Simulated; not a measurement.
AlGaN2: the effect of functional

The system is AlGaN2.

```
Ga Al N
1.0
     3.18667    0.00000    0.00000
    -1.59334    2.75974    0.00000
     0.00000    0.00000    5.16397
Ga Al N
1 1 2
Direct
  0.66667 0.33333 0.49717
  0.00000 0.00000 0.99926
  0.00000 0.00000 0.62816
  0.66667 0.33333 0.11180
```

The cell comes from a database or a generator and needn't be the stable form of this composition.

The cell isn't the ideal one: volume scaled by 1.04.

Alike in all runs:

* Program: an electronic-structure code
* Task: single point
* Potentials or basis: built-in PAW
* k mesh: 10 × 10 × 5
* Occupations: fermi-dirac, width 0.05 eV
* Spin: no spin polarisation

| functional | cutoff | gap on the mesh (eV) | pressure (GPa) | largest force (eV/Å) |
| --- | --- | --- | --- | --- |
| r2SCAN | 500 eV (not typed: the program's choice for these potentials) | 3.08 | -7.7 | 0.08 |
| LDA | 420 eV (not typed: the program's choice for these potentials) | 2.60 | -11.7 | 0.17 |
| PBEsol | 420 eV (not typed: the program's choice for these potentials) | ? | ? | ? |

Task: What does the run with functional PBEsol give?

Result: gap on the mesh 2.53 eV; pressure -6.9 GPa; largest force 0.13 eV/Å.

Caveats: odd divisions of the mesh miss points on the zone boundary, where band edges often lie, so the gap on the mesh can be too wide; the PAW data sets come from PBE, with cores solved anew for the run's functional, which leaves a small shift of forces and pressure.

Wall-clock times with 4 atoms in the input: LDA single point, 2.5 s; PBEsol single point, 2.6 s; r2SCAN single point, 5.7 s. They ran on one thread of Intel Xeon at 2.3 GHz. Launch command: `dft run input.yaml --threads 1 --pin off --max-ram 3584MiB --backend cpu --events-out ev --progress --plain --runs-dir out`. This isn't a like-for-like benchmark. The hosts were shared, so the times are rough. The program was a development build.
